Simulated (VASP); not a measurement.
# MgSe: molecular dynamics with a thermostat

MgSe, Fm-3m (no. 225), 8 atoms in the cell. PBE, molecular dynamics; PAW potentials Se, Mg (PBE set).

Ensemble: NVT; Target temperature (K): 600.

## Input

INCAR:
```
SYSTEM = MgSe
  GGA = PE
  PREC = Normal
  ENCUT = 210
  EDIFF = 1E-5
  NELMIN = 4
  NELM = 60
  ALGO = Normal
  LREAL = Auto
  LASPH = .True.
  ISMEAR = 0
  SIGMA = 0.05
  ISYM = 0
  LWAVE = .False.
  LCHARG = .False.
  IBRION = 0
  NSW = 80
  POTIM = 2.0
  TEBEG = 600
  TEEND = 600
  ISIF = 2
  MDALGO = 1
  ANDERSEN_PROB = 0.05
  RANDOM_SEED = 187890 0 0
  KPAR = 2
```

KPOINTS:
```
k-points
0
Monkhorst-Pack
  2 2 2
```

POSCAR:
```
MgSe
1.0
    5.4510000000      0.0000000000      0.0000000000
    0.0000000000      5.4510000000      0.0000000000
    0.0000000000      0.0000000000      5.4510000000
Se Mg
4 4
Direct
    0.5000000000      0.0000000000      0.0000000000
    0.5000000000      0.5000000000      0.5000000000
    0.0000000000      0.0000000000      0.5000000000
    0.0000000000      0.5000000000      0.0000000000
    0.0000000000      0.0000000000      0.0000000000
    0.0000000000      0.5000000000      0.5000000000
    0.5000000000      0.0000000000      0.5000000000
    0.5000000000      0.5000000000      0.0000000000
```

Commands:
```
cat potpaw_PBE.64/Se/POTCAR potpaw_PBE.64/Mg/POTCAR > POTCAR
mpirun -np 2 vasp_std > vasp.out
```

## Result

- Mean temperature (K): 465
- Rise of the mean potential energy above the start (meV/atom): 38.8
- Electronic steps per ionic step after the first: 4.2

Course of the run:

| Time (fs) | Temperature (K) | Potential energy less the first (meV/atom) |
|---|---|---|
| 2 | 600 | 0.0 |
| 14 | 531 | 4.5 |
| 26 | 646 | 16.3 |
| 38 | 354 | 35.0 |
| 50 | 299 | 49.2 |
| 62 | 191 | 56.6 |
| 74 | 491 | 53.0 |
| 88 | 546 | 44.8 |
| 100 | 469 | 39.2 |
| 112 | 555 | 33.9 |
| 124 | 621 | 36.0 |
| 136 | 529 | 49.2 |
| 148 | 422 | 55.3 |
| 160 | 451 | 58.2 |

REPORT:
```
MDALGO =   1
         ANDERSEN_PROB =  0.05000000
               SCALING =       0
                 CNEXP =     9.000   14.000
           RANDOM_SEED =            187890                0                0

   original number of atomic DOF:         21
   number of independent constraints:      0
   number of active DOF:                  21

========================================
         MD step No.       1
========================================

  Atomic velocities initialized by STEP_tb

  >Energies
                    E_tot             E_pot             E_kin               EPS                ES
   e_b>   -0.29095291E+02   -0.29638186E+02    0.54289530E+00    0.00000000E+00    0.00000000E+00

  >Temperature
               T_sim     T_inst
   tmprt>    600.000    600.000

  >Thermostat, num. of collisions:                0

           RANDOM_SEED =            187890              102                0

[... steps left out ...]

========================================
         MD step No.      80
========================================

  >Energies
                    E_tot             E_pot             E_kin               EPS                ES
   e_b>   -0.28764938E+02   -0.29172631E+02    0.40769290E+00    0.00000000E+00    0.00000000E+00

  >Temperature
               T_sim     T_inst
   tmprt>    600.000    450.576

  >Thermostat, num. of collisions:                1

           RANDOM_SEED =            187890             5000                0
```

OSZICAR:
```
N       E                     dE             d eps       ncg     rms          rms(c)
DAV:   1     0.898421909610E+02    0.89842E+02   -0.74080E+03   168   0.604E+02
DAV:   2    -0.231540598307E+02   -0.11300E+03   -0.10482E+03   225   0.137E+02
DAV:   3    -0.308330775103E+02   -0.76790E+01   -0.76362E+01   193   0.412E+01
DAV:   4    -0.309116148553E+02   -0.78537E-01   -0.78505E-01   193   0.465E+00
DAV:   5    -0.309128164825E+02   -0.12016E-02   -0.12016E-02   203   0.528E-01    0.640E+00
DAV:   6    -0.298239419219E+02    0.10889E+01   -0.19234E+00   168   0.535E+00    0.423E+00
DAV:   7    -0.296383906689E+02    0.18555E+00   -0.90242E-01   188   0.379E+00    0.189E+00
DAV:   8    -0.296380306242E+02    0.36004E-03   -0.33614E-02   168   0.969E-01    0.217E-01
DAV:   9    -0.296380593122E+02   -0.28688E-04   -0.44786E-04   198   0.114E-01    0.144E-01
DAV:  10    -0.296381903923E+02   -0.13108E-03   -0.35986E-04   183   0.110E-01    0.462E-02
DAV:  11    -0.296381864525E+02    0.39398E-05   -0.28760E-05   124   0.247E-02
      1 T=   600. E= -.29095291E+02 F= -.29638186E+02 E0= -.29638186E+02  EK= 0.54290E+00 SP= 0.00E+00 SK= 0.00E+00
[... left out ...]
     79 T=   411. E= -.28802267E+02 F= -.29173719E+02 E0= -.29173719E+02  EK= 0.37145E+00 SP= 0.00E+00 SK= 0.00E+00
[... last step whole ...]
       N       E                     dE             d eps       ncg     rms          rms(c)
DAV:   1    -0.291720408439E+02    0.16786E-02   -0.99776E-02   183   0.179E+00    0.141E-01
DAV:   2    -0.291726786386E+02   -0.63779E-03   -0.71370E-03   208   0.397E-01    0.523E-02
DAV:   3    -0.291726454644E+02    0.33174E-04   -0.66772E-05   208   0.494E-02    0.370E-02
DAV:   4    -0.291726301919E+02    0.15273E-04   -0.66974E-05   208   0.406E-02    0.142E-02
DAV:   5    -0.291726312557E+02   -0.10639E-05   -0.87250E-06   139   0.149E-02
     80 T=   451. E= -.28764938E+02 F= -.29172631E+02 E0= -.29172631E+02  EK= 0.40769E+00 SP= 0.00E+00 SK= 0.00E+00
```

Limits: 160 fs of 8 atoms are too short for converged averages; the cell is only 5.5 Å across, so each atom moves in step with near copies of itself.

VASP 6.6.1 took 155 s on 2 cores (AMD EPYC 7R13 (Zen 3)), a shared host.
